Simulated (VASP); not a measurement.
# AlP (F-43m) in VASP: settings compared

The runs below take AlP through band structure, phonons, with PBE0, r2SCAN.

Everything below comes from runs of VASP 6.6.1. Logs are shortened: lines on timing, memory, paths and dates and some standing lists are left out, and cuts for length are marked.

**Measured values to compare with.**

A printed reference work, data compilation reports, for a bulk crystal of AlP at 4.2 K: band gap 2.505 eV (indirect).

The results are compared with them further down.

### Step 1. The crystal as given

The structure is cubic, space group F-43m (No. 216). Conventional cell: a = 5.451 Å, b = 5.451 Å, c = 5.451 Å, α = 90.00°, β = 90.00°, γ = 90.00°. P (site symmetry -43m) is surrounded by 4 Al at 2.36 Å. Al (site symmetry -43m) has 4 P at 2.36 Å as nearest neighbours.

### Step 2. Band structure, PBE0

POSCAR

```
AlP
1.0
    0.0000000000      2.7255000000      2.7255000000
    2.7255000000      0.0000000000      2.7255000000
    2.7255000000      2.7255000000      0.0000000000
P Al
1 1
Direct
    0.7500000000      0.7500000000      0.7500000000
    0.0000000000      0.0000000000      0.0000000000
```

INCAR.step1

```
PREC = Accurate
ENCUT = 520
EDIFF = 1E-5
ISMEAR = 0
SIGMA = 0.02
LREAL = False
LASPH = True
NELM = 80
ALGO = Normal
ISIF = 2
LWAVE = True
LCHARG = False
NBANDS = 11
GGA = PE
KPAR = 4
```

INCAR.step2

```
PREC = Accurate
ENCUT = 520
EDIFF = 1E-7
ISMEAR = 0
SIGMA = 0.02
LREAL = False
LASPH = True
NELM = 80
ALGO = Normal
ISIF = 2
LWAVE = False
LCHARG = False
GGA = PE
LHFCALC = True
AEXX = 0.25
PRECFOCK = Fast
HFRCUT = -1
NBANDS = 11
ISTART = 1
KPAR = 4
```

KPOINTS

```
Automatic mesh
0
Gamma
  6 6 6
```

KPOINTS_OPT

```
path GXWKGLUWLK,UX
10
line-mode
reciprocal
 0.0000000000  0.0000000000  0.0000000000  G
 0.5000000000  0.0000000000  0.5000000000  X

 0.5000000000  0.0000000000  0.5000000000  X
 0.5000000000  0.2500000000  0.7500000000  W

 0.5000000000  0.2500000000  0.7500000000  W
 0.3750000000  0.3750000000  0.7500000000  K

 0.3750000000  0.3750000000  0.7500000000  K
 0.0000000000  0.0000000000  0.0000000000  G

 0.0000000000  0.0000000000  0.0000000000  G
 0.5000000000  0.5000000000  0.5000000000  L

 0.5000000000  0.5000000000  0.5000000000  L
 0.6250000000  0.2500000000  0.6250000000  U

 0.6250000000  0.2500000000  0.6250000000  U
 0.5000000000  0.2500000000  0.7500000000  W

 0.5000000000  0.2500000000  0.7500000000  W
 0.5000000000  0.5000000000  0.5000000000  L

 0.5000000000  0.5000000000  0.5000000000  L
 0.3750000000  0.3750000000  0.7500000000  K

 0.6250000000  0.2500000000  0.6250000000  U
 0.5000000000  0.0000000000  0.5000000000  X
```

Potentials or basis: VASP PAW PBE potentials, release 64 (P, Al).

Started as:

```sh
$ cat potpaw_PBE.64/P/POTCAR potpaw_PBE.64/Al/POTCAR > POTCAR
$ cp INCAR.step1 INCAR
$ mpirun -np 4 vasp_std > vasp.out
$ cp INCAR.step2 INCAR
$ mpirun -np 4 vasp_std > vasp.out
```

OUTCAR:

```text
PREC = Accurate
   ENCUT = 520
   EDIFF = 1E-7
   ISMEAR = 0
   LREAL = False
   LASPH = True
   NELM = 80
   ISIF = 2
   GGA = PE
   LHFCALC = True
   AEXX = 0.25
   PRECFOCK = Fast
   ISTART = 1

 ion  position               nearest neighbor table
   1  0.750  0.750  0.750-   2 2.36   2 2.36   2 2.36   2 2.36
   2  0.000  0.000  0.000-   1 2.36   1 2.36   1 2.36   1 2.36

  LATTYP: Found a face centered cubic cell.
 ALAT       =     5.4510000000

  Lattice vectors:

 A1 = (   0.0000000000,   2.7255000000,   2.7255000000)
 A2 = (   2.7255000000,   0.0000000000,   2.7255000000)
 A3 = (   2.7255000000,   2.7255000000,   0.0000000000)

Analysis of symmetry for initial positions (statically):
=====================================================================
 Subroutine PRICEL returns:
 Original cell was already a primitive cell.

 Routine SETGRP: Setting up the symmetry group for a
 face centered cubic supercell.

 Subroutine GETGRP returns: Found 24 space group operations
 (whereof 24 operations were pure point group operations)
 out of a pool of 48 trial point group operations.

The static configuration has the point symmetry T_d .

Analysis of symmetry for dynamics (positions and initial velocities):
=====================================================================
 Subroutine PRICEL returns:
 Original cell was already a primitive cell.

 Routine SETGRP: Setting up the symmetry group for a
 face centered cubic supercell.

 Subroutine GETGRP returns: Found 24 space group operations
 (whereof 24 operations were pure point group operations)
 out of a pool of 48 trial point group operations.

The dynamic configuration has the point symmetry T_d .

 Subroutine INISYM returns: Found 24 space group operations
 (whereof 24 operations are pure point group operations),
 and found     1 'primitive' translations

----------------------------------------------------------------------------------------

                                     Primitive cell

  volume of cell :      40.4919

  direct lattice vectors                    reciprocal lattice vectors
     0.000000000  2.725500000  2.725500000    -0.183452578  0.183452578  0.183452578
     2.725500000  0.000000000  2.725500000     0.183452578 -0.183452578  0.183452578
     2.725500000  2.725500000  0.000000000     0.183452578  0.183452578 -0.183452578

  length of vectors
     3.854439064  3.854439064  3.854439064     0.317749185  0.317749185  0.317749185

  position of ions in fractional coordinates (direct lattice)
[... 89 lines left out ...]
     AMIX     =   0.40;   BMIX     =  1.00
     AMIX_MAG =   1.60;   BMIX_MAG =  1.00
  volume/ion in A,a.u.               =      20.25       136.63
  Fermi-wavevector in a.u.,A,eV,Ry     =   0.953488  1.801831 12.369596  0.909140
  Thomas-Fermi vector in A             =   2.082148
   LORBIT       =      0    0 simple, 1 ext, 2 COOP (PROOUT), +10 PAW based schemes
   GGA     = PE    functional components
   LHFCALC =     T    Hartree Fock is set to
   PRECFOCK=fast      Normal, Fast or Accurate (Low or Medium for compatibility)
   ENCUT4O =  -1.0   cutoff for four orbital integrals eV
   NKREDX  =     1    reduce k-point grid by
   NKREDY  =     1    reduce k-point grid by
   NKREDZ  =     1    reduce k-point grid by
   AEXX    =    0.2500 exact exchange contribution
   HFSCREEN=    0.0000 screening length (either q_TF or 0.3 A-1)
   HFSCREENC=   0.0000 screening length for correlation (either q_TF or 0.3 A-1)
   ENCUTFOCK=  -1.0 apply spherical cutoff to Coloumb kernel
   IVDW    =     0    specifies the selected vdW correction
   LEPSILON=     F    determine dielectric tensor
   LRPA    =     F    only Hartree local field effects (RPA)
 non-spin polarized calculation
 Gauss-broadening in eV      SIGMA  =   0.02
  energy-cutoff  :      520.00
  volume of cell :       40.49
 maximum number of plane-waves:      1113
 NGX is ok and might be reduce to    30
  NGX = 16; NGY = 16; NGZ = 16

 number of electron       7.9999999 magnetization

 Free energy of the ion-electron system (eV)
  ---------------------------------------------------
  ext. energy  EPLUGINS =         0.00000000
  ---------------------------------------------------
  free energy    TOTEN  =       -12.89325967 eV

  energy without entropy =      -12.89325967  energy(sigma->0) =      -12.89325967

 E-fermi :   3.9374     XC(G=0):  -7.3109

 val. band max:        3.7940317458   @ k =   0.0000   0.0000   0.0000
 cond. band min:       6.7348545273   @ k =   0.5000   0.5000   0.0000
 fundamental gap:      2.9408227814
 Fermi energy:         3.9374047693

 k-point     1 :       0.0000    0.0000    0.0000
  band No.  band energies     occupation
      1      -9.0944      2.00000
      2       3.7940      2.00000
      3       3.7940      2.00000
      4       3.7940      2.00000
      5       8.7514      0.00000
      6      10.0079      0.00000
      7      10.0079      0.00000
      8      10.0079      0.00000
      9      14.5612      0.00000
     10      14.5612      0.00000
     11      15.9214      0.00000
[... 197 lines left out ...]
 k-point    16 :      -0.3333    0.5000    0.1667
  band No.  band energies     occupation
      1      -6.4198      2.00000
      2      -1.8598      2.00000
      3       0.5489      2.00000
      4       0.8399      2.00000
      5       8.5978      0.00000
      6       9.7199      0.00000
      7      13.3498      0.00000
      8      13.7319      0.00000
      9      17.2323      0.00000
     10      17.9848      0.00000
     11      19.2673      0.00000

------------------------ aborting loop because EDIFF is reached ----------------------------------------

  FORCE on cell =-STRESS in cart. coord.  units (eV):
  Direction    XX          YY          ZZ          XY          YZ          ZX
  --------------------------------------------------------------------------------------
  -------------------------------------------------------------------------------------
  Total        0.2330757      0.2330757      0.2330757      0.0000000      0.0000000      0.0000000
  in kB        9.2222956      9.2222956      9.2222956      0.0000000      0.0000000      0.0000000
  external PRESSURE =       9.2222956 kB  Pullay stress =       0.0000000 kB

 VOLUME and BASIS-vectors are now :
 -----------------------------------------------------------------------------
  energy-cutoff  :      520.00
  volume of cell :       40.49
      direct lattice vectors                 reciprocal lattice vectors
     0.000000000  2.725500000  2.725500000    -0.183452578  0.183452578  0.183452578
     2.725500000  0.000000000  2.725500000     0.183452578 -0.183452578  0.183452578
     2.725500000  2.725500000  0.000000000     0.183452578  0.183452578 -0.183452578

 POSITION                                       TOTAL-FORCE (eV/Angst)
 -----------------------------------------------------------------------------------
      4.08825      4.08825      4.08825        -0.000000     -0.000000     -0.000000
      0.00000      0.00000      0.00000         0.000000      0.000000      0.000000
 -----------------------------------------------------------------------------------
    total drift:                                0.000000      0.000000      0.000000

  FREE ENERGIE OF THE ION-ELECTRON SYSTEM (eV)
  ---------------------------------------------------
  free  energy   TOTEN  =       -12.8932596688 eV

  energy  without entropy=      -12.8932596688  energy(sigma->0) =      -12.89325967
```

OSZICAR.step1:

```text
N       E                     dE             d eps       ncg     rms          rms(c)
DAV:   1     0.121503317652E+02    0.12150E+02   -0.31567E+03   352   0.554E+02
DAV:   2    -0.980680729550E+01   -0.21957E+02   -0.21368E+02   443   0.908E+01
DAV:   3    -0.107063489999E+02   -0.89954E+00   -0.89706E+00   443   0.177E+01
DAV:   4    -0.107141717652E+02   -0.78228E-02   -0.78221E-02   433   0.205E+00
DAV:   5    -0.107142940947E+02   -0.12233E-03   -0.12233E-03   443   0.244E-01    0.454E+00
DAV:   6    -0.104029488833E+02    0.31135E+00   -0.61756E-01   394   0.293E+00    0.290E+00
DAV:   7    -0.103585947902E+02    0.44354E-01   -0.22481E-01   412   0.193E+00    0.146E+00
DAV:   8    -0.103590609184E+02   -0.46613E-03   -0.15582E-02   397   0.610E-01    0.237E-01
DAV:   9    -0.103589703248E+02    0.90594E-04   -0.74033E-04   425   0.150E-01    0.951E-02
DAV:  10    -0.103591301915E+02   -0.15987E-03   -0.23970E-04   385   0.819E-02    0.111E-02
DAV:  11    -0.103591337552E+02   -0.35637E-05   -0.24028E-05   423   0.221E-02
   1 F= -.10359134E+02 E0= -.10359134E+02  d E =-.252842E-20
```

Wall time 3.4 min (4 MPI ranks of Intel Xeon Platinum 8488C (Sapphire Rapids), shared host); peak memory 0.24 GiB.

Results:

```
Free energy             : -12.8933 eV
Pressure                : 0.9 GPa
Band gap on the k mesh  : 2.94 eV, indirect (least direct gap 4.96 eV)
Band gap along the path : 2.94 eV, indirect (least direct gap 4.96 eV)
```

Levels at the corners of the path, in eV from the valence-band top:
```
point  band 2  band 3  band 4  band 5  band 6  band 7
    Γ    0.00    0.00    0.00    4.96    6.21    6.21
    X   -5.96   -2.36   -2.36    2.94    3.92   13.27
    X   -5.96   -2.36   -2.36    2.94    3.92   13.27
    W   -5.51   -3.55   -3.12    5.88    7.81    7.82
    W   -5.51   -3.55   -3.12    5.88    7.81    7.82
    K   -5.63   -3.82   -1.94    3.88    6.79   10.44
    K   -5.63   -3.82   -1.94    3.88    6.79   10.44
    Γ    0.00    0.00    0.00    4.96    6.21    6.21
    Γ    0.00    0.00    0.00    4.96    6.21    6.21
    L   -6.21   -0.86   -0.86    4.36    6.47    6.47
    L   -6.21   -0.86   -0.86    4.36    6.47    6.47
    U   -5.63   -3.82   -1.94    3.88    6.79   10.44
    U   -5.63   -3.82   -1.94    3.88    6.79   10.44
    W   -5.51   -3.55   -3.12    5.88    7.81    7.82
    W   -5.51   -3.55   -3.12    5.88    7.81    7.82
    L   -6.21   -0.86   -0.86    4.36    6.47    6.47
    L   -6.21   -0.86   -0.86    4.36    6.47    6.47
    K   -5.63   -3.82   -1.94    3.88    6.79   10.44
    U   -5.63   -3.82   -1.94    3.88    6.79   10.44
    X   -5.96   -2.36   -2.36    2.94    3.92   13.27
```

Caveat: the PAW data sets were made with another functional, which shifts forces and pressure a little.

### Step 3. Phonons, r2SCAN (cell strained at random at fixed volume)

POSCAR

```
AlP
1.0
   -0.0108140000      2.7160050000      2.7192690000
    2.7384040000     -0.0027250000      2.7111800000
    2.7403410000      2.7098520000     -0.0046610000
P Al
1 1
Direct
    0.7500000000      0.7500000000      0.7500000000
    0.0000000000      0.0000000000      0.0000000000
```

INCAR.step1

```
SYSTEM = AlP
PREC = Accurate ; ENCUT = 600
EDIFF = 1E-8 ; ISMEAR = -1
SIGMA = 0.05 ; LREAL = .FALSE.
LASPH = .TRUE. ; NELM = 100
ALGO = Normal ; ISIF = 3
LWAVE = .FALSE. ; LCHARG = .FALSE.
METAGGA = R2SCAN ; LMIXTAU = .TRUE.
IBRION = 2 ; NSW = 40
EDIFFG = -0.002
```

INCAR.step2

```
SYSTEM = AlP
PREC = Accurate ; ENCUT = 600
EDIFF = 1E-8 ; ISMEAR = -1
SIGMA = 0.05 ; LREAL = .FALSE.
LASPH = .TRUE. ; NELM = 100
ALGO = Normal ; ISIF = 2
LWAVE = .FALSE. ; LCHARG = .FALSE.
METAGGA = R2SCAN ; LMIXTAU = .TRUE.
IBRION = 6 ; NFREE = 2
POTIM = 0.015 ; NSW = 1
```

KPOINTS

```
Automatic mesh
0
G
  6 6 6
  0 0 0
```

Potentials or basis: VASP PAW PBE potentials, release 64 (P, Al).

Started as:

```sh
$ cat potpaw_PBE.64/P/POTCAR potpaw_PBE.64/Al/POTCAR > POTCAR
$ cp INCAR.step1 INCAR
$ mpirun -np 1 vasp_std > vasp.out
$ cp CONTCAR POSCAR
$ cp INCAR.step2 INCAR
$ mpirun -np 1 vasp_std > vasp.out
```

OUTCAR:

```text
SYSTEM = AlP
   PREC = Accurate
   ENCUT = 600
   EDIFF = 1E-8
   ISMEAR = -1
   LREAL = .FALSE.
   LASPH = .TRUE.
   NELM = 100
   ISIF = 2
   METAGGA = R2SCAN
   IBRION = 6
   NFREE = 2
   POTIM = 0.015
   NSW = 1

 ion  position               nearest neighbor table
   1  0.750  0.750  0.750-   2 2.37   2 2.37   2 2.37   2 2.37
   2  1.000  0.000  0.000-   1 2.37   1 2.37   1 2.37   1 2.37

  LATTYP: Found a base centered monoclinic cell.
 ALAT       =    12.2388865665
 B/A-ratio  =     0.4471535065
 C/A-ratio  =     0.7070865200
 COS(beta)  =    -0.9899476022

  Lattice vectors:

 A1 = (   2.7373129671,   2.7363495583,   5.4730873070)
 A2 = (   2.7371891226,  -2.7363114842,   5.4731527440)
 A3 = (  -2.7373392238,   0.0000148546,  -8.2096196131)
[... 647 lines left out ...]
  -------------------------------------------------------------------------------------
  Total       -0.0000541      0.0049047      0.0006237      0.1200099      0.0001163     -0.0005916
  in kB       -0.0021156      0.1917088      0.0243782      4.6908030      0.0045472     -0.0231248
  external PRESSURE =       0.0713238 kB  Pullay stress =       0.0000000 kB
[... 17 lines left out ...]
  FREE ENERGIE OF THE ION-ELECTRON SYSTEM (eV)
  ---------------------------------------------------
  free  energy   TOTEN  =       -17.2023273156 eV

  energy  without entropy=      -17.2023273153  energy(sigma->0) =      -17.20232732

 INTERNAL STRAIN TENSORS FROM DISPLACED ATOMS
 ============================================

 INTERNAL STRAIN TENSOR FOR ION    1 for displacements in x,y,z  (eV/Angst):
          X           Y           Z          XY          YZ          ZX
  --------------------------------------------------------------------------------
  x    -0.00001    -0.00071    -0.00070     0.00012     8.06629     0.00011
  y     0.00127    -0.00270     0.00132    -0.00019    -0.00033     8.06328
  z     0.00090     0.00119    -0.00190     8.06301     0.00043    -0.00089

 INTERNAL STRAIN TENSOR FOR ION    2 for displacements in x,y,z  (eV/Angst):
          X           Y           Z          XY          YZ          ZX
  --------------------------------------------------------------------------------
  x    -0.00113     0.00027     0.00049    -0.00120    -8.02514    -0.00007
  y    -0.00119     0.00266    -0.00128     0.00018    -0.00138    -8.02881
  z    -0.00088    -0.00114     0.00181    -8.02848    -0.00028    -0.00095

 Eigenvectors and eigenvalues of the dynamical matrix
 ----------------------------------------------------

   1 f  =   13.197126 THz    82.919986 2PiTHz  440.208728 cm-1    54.578902 meV
             X         Y         Z           dx          dy          dz
      4.105808  4.104651  4.104936    -0.607441   -0.104802   -0.295243
      0.000179  2.736221  2.736412     0.648753    0.111948    0.315359
[... 21 lines left out ...]
   6 f/i=    0.021145 THz     0.132857 2PiTHz    0.705314 cm-1     0.087448 meV
             X         Y         Z           dx          dy          dz
      4.105808  4.104651  4.104936     0.729944    0.004945    0.002686
      0.000179  2.736221  2.736412     0.683463    0.004635    0.002510

 ELASTIC MODULI CONTR FROM IONIC RELAXATION (kBar)
 Direction    XX          YY          ZZ          XY          YZ          ZX
 --------------------------------------------------------------------------------
 XX          -0.0000      0.0000      0.0000     -0.0273     -0.0172     -0.0378
 YY           0.0000     -0.0000      0.0000     -0.0357      0.0150      0.0820
 ZZ           0.0000      0.0000     -0.0000      0.0567      0.0182     -0.0397
 XY          -0.0273     -0.0357      0.0567   -246.2849      0.0258     -0.0251
 YZ          -0.0172      0.0150      0.0182      0.0258   -246.2085      0.0157
 ZX          -0.0378      0.0820     -0.0397     -0.0251      0.0157   -246.3130
 --------------------------------------------------------------------------------
```

OUTCAR.step1:

```text
SYSTEM = AlP
   PREC = Accurate
   ENCUT = 600
   EDIFF = 1E-8
   ISMEAR = -1
   LREAL = .FALSE.
   LASPH = .TRUE.
   NELM = 100
   ISIF = 3
[... 670 lines left out ...]
  -------------------------------------------------------------------------------------
  Total       -0.0029145      0.0018240      0.0007217     -0.0003959      0.0000917     -0.0005844
  in kB       -0.1139192      0.0712925      0.0282085     -0.0154739      0.0035859     -0.0228430
  external PRESSURE =      -0.0048061 kB  Pullay stress =       0.0000000 kB
[... 17 lines left out ...]
  FREE ENERGIE OF THE ION-ELECTRON SYSTEM (eV)
  ---------------------------------------------------
  free  energy   TOTEN  =       -17.2034484901 eV

  energy  without entropy=      -17.2034484898  energy(sigma->0) =      -17.20344849

 reached required accuracy - stopping structural energy minimisation
```

OSZICAR.step1:

```text
N       E                     dE             d eps       ncg     rms          rms(c)
DAV:   1     0.672475859268E+01    0.67248E+01   -0.35688E+03  1792   0.886E+02
DAV:   2    -0.180409562634E+02   -0.24766E+02   -0.23758E+02  2448   0.985E+01
[... 101 lines left out ...]
   9 F= -.17203448E+02 E0= -.17203448E+02  d E =-.780359E-06
       N       E                     dE             d eps       ncg     rms          rms(c)
DAV:   1    -0.172034489452E+02   -0.12954E-05   -0.45066E-05  2200   0.411E-02    0.492E-03
DAV:   2    -0.172034486679E+02    0.27725E-06   -0.18929E-06  2552   0.114E-02    0.205E-03
DAV:   3    -0.172034484842E+02    0.18368E-06   -0.62769E-07  2888   0.543E-03    0.675E-04
DAV:   4    -0.172034484901E+02   -0.58737E-08   -0.77399E-08  2072   0.240E-03
  10 F= -.17203448E+02 E0= -.17203448E+02  d E =-.161934E-05
```

It took 25 min on 1 thread of Intel Xeon Platinum 8488C (Sapphire Rapids), shared host; peak memory 0.24 GiB.

Results:

- Relaxed volume: 20.50 Å³/atom
- Relaxed cell: a = 3.870 Å, b = 3.871 Å, c = 3.870 Å, α = 59.99°, β = 60.00°, γ = 60.00°
- Space group after relaxing (to 0.05 Å): F-43m (No. 216)
- Highest phonon frequency at Γ, LO-TO splitting left out: 440 cm⁻¹

Step by step:
```tsv
step	energy change (eV)	largest force (eV/Å)	pressure (GPa)	volume (Å³)
1	0.0000	0.0495	1.14	40.49
2	-0.0015	0.0556	-0.77	41.34
3	-0.0024	0.0174	-0.06	41.02
4	-0.0024	0.0187	-0.09	41.03
5	-0.0027	0.0113	-0.05	41.01
6	-0.0028	0.0037	0.00	40.99
7	-0.0028	0.0026	0.00	40.99
8	-0.0028	0.0028	0.00	40.99
9	-0.0028	0.0042	0.00	40.99
10	-0.0028	0.0013	0.00	40.99
```

Final structure:
```xyz
2
Lattice="0.0002 2.7363 2.7365 2.7372 0.0001 2.7366 2.7371 2.7364 0.0001" Properties=species:S:1:pos:R:3 pbc="T T T"
P     4.1058    4.1047    4.1049
Al    0.0002    2.7362    2.7364
```

Phonon frequencies in cm⁻¹ (negative: imaginary):
| q point | frequencies |
| --- | --- |
| (0.000, 0.000, 0.000) | -1 -1 -1 440 440 440 |

Caveat: the first step relaxes the cell, so the strain put on the starting cell is gone in the result; the PAW data sets were made with another functional, which shifts forces and pressure a little.

### Step 4. How close it comes

Step 2. Measured gap of AlP: 2.505 eV (indirect; 4.2 K; a printed reference work, data compilation). This calculation gives 2.94 eV (+0.44 eV). The value is that of PBE0, without temperature or zero-point motion.
